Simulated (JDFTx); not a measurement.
Ga2AsP, 4 atoms in the cell. The structure is trigonal, space group R3m (No. 160). The conventional cell has a = 3.930 Å, b = 3.930 Å, c = 19.252 Å, α = 90.00°, β = 90.00°, γ = 120.00°. Around As (site symmetry 3m) lie 4 Ga at 2.42 to 2.45 Å. Around Ga (site symmetry 3m) lie 1 P at 2.36 Å and 3 As at 2.42 Å. Ga (site symmetry 3m) has 3 P at 2.39 Å and 1 As at 2.45 Å as nearest neighbours. P (site symmetry 3m) is surrounded by 4 Ga at 2.36 to 2.39 Å. The cell comes from a database or a generator and needn't be the stable form of this composition.

```yaml
Program: JDFTx 1.7.0 (patched build)
Task: single point
Functional: PBEsol
Potentials_or_basis: PseudoDojo-SR-PBEsol-0.4.1-standard with smoothed tails
Cutoff: 1143 eV
Density_cutoff: 9143 eV
k_mesh: 8 × 8 × 8
Occupations: fermi-dirac, width 0.05 eV
Spin: no spin polarisation
Local_potential_set_to_-Z/r_beyond: 6 bohr
Bands: 31
Density_cutoff_over_wavefunction_cutoff: 8
Max_SCF_steps: 100
SCF_threshold_on_the_energy: 1e-09 Ha
Solver_of_the_electrons: scf
Further_solve_for_the_empty_bands: yes
```

Potentials or basis: PseudoDojo-SR-PBEsol-0.4.1-standard with smoothed tails.

The run is started by

```sh
$ jdftx -c 1 -i Ga2AsP.in -o Ga2AsP.out
```

Hardware: 1 thread of Arm Neoverse V2, with other jobs on the host.

Q: How long does it take, and how much memory?

A: It took 39 min on 1 thread of Arm Neoverse V2 (shared host), peak memory 0.93 GiB. Counts: scf iterations 15, bands 31, k points 65, plane waves 7532.
